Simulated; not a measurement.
**Gradients around a point defect in SiC with Sn replacing Si**

Defect: Sn replacing Si, neutral cell, 48 atoms; a supercell of SiC (wurtzite type, P6_3mc) built from a structure deposited in the COD, with the ions relaxed around the defect (PBE).

```
Sn Si C
1.0
     6.15200    0.00000    0.00000
    -4.61400    7.99168    0.00000
     0.00000    0.00000   10.09600
Sn Si C
1 23 24
Direct
  0.16752 0.22358 0.00449
  0.16670 0.22228 0.50328
  0.16624 0.55784 0.00163
  0.16556 0.55619 0.50208
  0.16957 0.88776 0.00163
  0.16632 0.88775 0.50211
  0.66441 0.21934 0.00106
  0.66728 0.22301 0.50285
  0.67324 0.56092 0.00144
  0.66923 0.55673 0.50227
  0.65943 0.88476 0.00136
  0.66479 0.88711 0.50234
  0.33503 0.10980 0.25743
  0.33564 0.10952 0.74890
  0.33561 0.44727 0.25739
  0.33670 0.44870 0.74877
  0.33302 0.77756 0.25172
  0.33160 0.77673 0.75208
  0.82944 0.10955 0.25729
  0.82819 0.10899 0.74898
  0.83309 0.44423 0.25142
  0.83330 0.44433 0.75220
  0.83365 0.77806 0.25161
  0.83455 0.77826 0.75211
  0.16681 0.22248 0.21159
  0.16676 0.22249 0.69202
  0.16686 0.55491 0.18980
  0.16478 0.55595 0.68865
  0.16733 0.88970 0.18987
  0.16599 0.88758 0.68864
  0.66596 0.22129 0.18997
  0.66796 0.22381 0.68830
  0.66603 0.55543 0.18967
  0.66990 0.55672 0.68907
  0.66687 0.88931 0.18970
  0.66455 0.88655 0.68913
  0.33447 0.11024 0.44358
  0.34637 0.10068 0.93291
  0.33512 0.44654 0.44376
  0.35187 0.46801 0.93301
  0.33275 0.77738 0.43910
  0.32830 0.77495 0.93971
  0.83057 0.10981 0.44361
  0.80320 0.09901 0.93311
  0.83307 0.44426 0.43890
  0.83187 0.44288 0.94036
  0.83387 0.77816 0.43917
  0.83858 0.78156 0.93997
```

Atoms are numbered from 1 in the order listed; like atoms form one site, named after its first atom.

The defect sits at fractional position (0.1675, 0.2236, 0.0045).

Level of theory: DFT, PBE, plane waves and PAW, scalar-relativistic, 420 eV cutoff, Γ-centred 4×3×2 k-points, Fermi–Dirac smearing 0.01 eV.

V_zz is the principal component of the electric field gradient with the largest magnitude, and η = (V_xx − V_yy)/V_zz.

The last gradient column comes from a run on the pure host: its own cell of 4 atoms at the same lattice, PBE, 12×12×7 k-points, ions relaxed with PBE. Small differences can come from the two k-meshes. Its pressure is 3 GPa.

(1) What gradients do the nuclei at and around the defect feel?

Answers

(1) The run is not spin-polarised.

```tsv
site	atoms alike	distance (Å)	to the next image (Å)	V_zz (10²¹ V/m²)	η	V_zz (η) in the pure host
Sn	1	0.00	6.15	2.23	0.23	Si 0.34 (0.00)
C38	1	2.07	4.65	0.79	0.67	0.20 (0.00)
C44	1	2.07	4.65	0.78	0.65	0.20 (0.00)
C40	1	2.08	6.27	0.76	0.32	0.20 (0.00)
C25	1	2.09	6.50	0.89	0.02	0.20 (0.00)
Si7	1	3.08	3.08	1.49	0.42	0.34 (0.00)
Si3	1	3.09	5.32	1.11	0.34	0.34 (0.00)
Si12	1	5.90	5.94	0.12	0.57	0.34 (0.00)
C41	1	6.42	6.44	0.20	0.30	0.20 (0.00)
```

The nearest sites are listed, then the nearest (where missing) and the farthest of each element, and those where the tensor moves most: 9 of 48 sites, with |V_zz| up to 0.98 on the others.

Against the pure host, among the host's own atoms, the gradient tensor moves most on Si7 at 3.08 Å, by 1.29 along its most changed direction (V_zz from 0.34 to 1.49); on C41, the farthest listed (6.42 Å), it moves by 0.03. On C38, C44 and C40 the largest value lies along another axis than in the host, so the two V_zz can't be compared directly.

The impurity has 4 C at 2.07–2.09 Å; also 1 C at 3.15 Å. Its isomer shift, from the density at the nucleus and a line fitted to measured compounds (rms miss 0.12 mm/s), is 1.12 mm/s against SnO₂, with ΔE_Q = -0.19 mm/s.

The defect repeats with the cell of 48 atoms, so it feels its images. Si7, Si12 and C41 lie about as near to a second image as to the first, so V_zz and η there (zeros too) aren't those beside a lone defect. The shape of the repeated cell lowers the symmetry of the defect's site from 3m to 1, so η and the spread among like neighbours partly reflect the cell. Without spin–orbit coupling (the program notes it for Sn) the gradients can shift by some per cent, and by up to a factor of two, as the program warns. The cell keeps the host's lattice, and with the defect in it the PBE pressure is 8 GPa.

Timing: of two timed runs behind this (inputs of 4 to 48 atoms), the shorter needed 25 s of wall time and the longer 7.7 min, on one thread of Arm Neoverse N1 or Arm Neoverse V2. Launch command: `dft run input.yaml --threads 1 --pin off --max-ram 3072MiB --backend cpu --events-out ev --progress --plain --runs-dir out`. The machines were shared, so the times are rough. The program was a development build.
